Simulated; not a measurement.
## SbPd: band structure with r2SCAN

Crystal: SbPd.

```xyz
4
Lattice="4.0753 0.0000 0.0000 -2.0377 3.5293 0.0000 0.0000 0.0000 5.5910" Properties=species:S:1:pos:R:3 pbc="T T T"
Sb    2.0377    1.1764    4.1932
Sb    0.0000    2.3529    1.3978
Pd    0.0000    0.0000    2.7955
Pd    0.0000    0.0000    0.0000
```

```yaml
Program: an electronic-structure code
Task: band structure
Functional: r2SCAN
Potentials_or_basis: all-electron LAPW, scalar-relativistic
Cutoff: 250 eV (chosen from the basis error)
Basis_error_allowed: 0.002 eV/atom
k_mesh: 8 × 8 × 5
Occupations: fermi-dirac, width 0.05 eV
Spin: no spin polarisation
```

```yaml
Pressure: 3.2 GPa
Band_gap_along_the_path: none (metal or under the smearing width)
```

Stress tensor (GPa, compression positive):
```
3.25 0.00 0.00
0.00 3.25 0.00
0.00 0.00 2.97
```

Levels at the corners of the path, in eV from the Fermi level:
| point | band 48 | band 49 | band 50 | band 51 | band 52 | band 53 | band 54 | band 55 |
| --- | --- | --- | --- | --- | --- | --- | --- | --- |
| Γ | -2.56 | -0.23 | 0.54 | 0.54 | 2.74 | 3.26 | 3.26 | 3.53 |
| M | -2.71 | -2.54 | -2.50 | -2.48 | -0.67 | 1.59 | 4.16 | 4.72 |
| K | -2.63 | -2.48 | -1.98 | -0.58 | -0.58 | 0.66 | 0.66 | 3.57 |
| Γ | -2.56 | -0.23 | 0.54 | 0.54 | 2.74 | 3.26 | 3.26 | 3.53 |
| A | -3.56 | -0.49 | -0.49 | 2.36 | 2.36 | 2.36 | 2.36 | 5.82 |
| L | -3.26 | -2.92 | -2.92 | 0.43 | 0.43 | 1.99 | 1.99 | 4.84 |
| H | -3.38 | -2.33 | -2.33 | -1.95 | -1.95 | 3.96 | 3.96 | 6.91 |
| A | -3.56 | -0.49 | -0.49 | 2.36 | 2.36 | 2.36 | 2.36 | 5.82 |

It took 26 s on 2 threads of AMD EPYC 7R13 Processor (Zen 3), on a shared host, peak memory 0.75 GiB.

Caveat: spin-orbit coupling is left out, which moves the levels of the heavy elements.
